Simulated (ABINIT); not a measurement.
**GaSe in ABINIT: convergence with smearing width**

Input of the first run (smearing width 0.272 eV); the others differ in this setting and in those tied to it:

The input run.abi:

```
# Pseudopotentials
pp_dirpath "./"
pseudos "Se.GGA_PBE-JTH.xml, Ga.GGA_PBE-JTH.xml"

# Structure
acell 3*1.0 Angstrom
rprim
     1.8870902652     1.0895120726     8.7046986292
    -1.8870902652     1.0895120726     8.7046986292
     0.0000000000    -2.1790241452     8.7046986292
ntypat 2
znucl 34 31
natom 4
typat 1 1 2 2
xred
     0.5759746700     0.5759746700     0.5759746700
     0.7576723700     0.7576723700     0.7576723700
     0.9535395200     0.9535395200     0.9535395200
     0.0468134400     0.0468134400     0.0468134400

# Plane-wave basis
ecut 17.0
pawecutdg 34.0
pawxcdev 0

# k points
kptopt 1
ngkpt 7 7 7
nshiftk 1
shiftk 0.0 0.0 0.0

# Exchange and correlation
ixc -116133

# Bands and occupations
nband 23
occopt 3
tsmear 0.00999582

# SCF cycle
nstep 100
tolvrs 1.0e-9

# Output
iomode 3
prtwf 0
prtden 0
prteig 0
prtebands 0
```

Potentials or basis: JTH PAW PBE v2.0.

The run is started by

```bash
$ abinit run.abi > log 2>&1
```

Measurements of this composition are mostly on another form, of space group No. 187.

Hardware: 1 thread of Arm Neoverse V2, on a shared host.

Problem. The values tried are 0.272 eV, 0.2 eV, 0.136 eV, 0.1 eV, 0.05 eV, 0.025 eV, 0.01 eV, loosest first. From which on does the energy stay within 1 meV/atom of the tightest run that finished?

Solution. From 0.2 eV on.

| smearing width | energy less the tightest run, at zero smearing (meV/atom) | largest force (eV/Å) | SCF cycles | CPU time (s) | peak memory (GiB) |
| --- | --- | --- | --- | --- | --- |
| 0.272 eV | 3.15 | 0.063 | 17 | 380 | 0.42 |
| 0.2 eV | 0.67 | 0.069 | 18 | 400 | 0.42 |
| 0.136 eV | 0.06 | 0.071 | 18 | 400 | 0.42 |
| 0.1 eV | 0.01 | 0.071 | 18 | 400 | 0.42 |
| 0.05 eV | 0.00 | 0.071 | 18 | 400 | 0.42 |
| 0.025 eV | 0.00 | 0.071 | 18 | 410 | 0.42 |
| 0.01 eV | 0.00 | 0.071 | 18 | 400 | 0.42 |

Against the tightest run, the largest force stays within 0.005 eV/Å from 0.2 eV on. The tightest run that finished is the yardstick and may itself not be fully converged.

Caveat, for the tightest run too: the PAW data sets were made with another functional, which shifts forces and pressure a little.
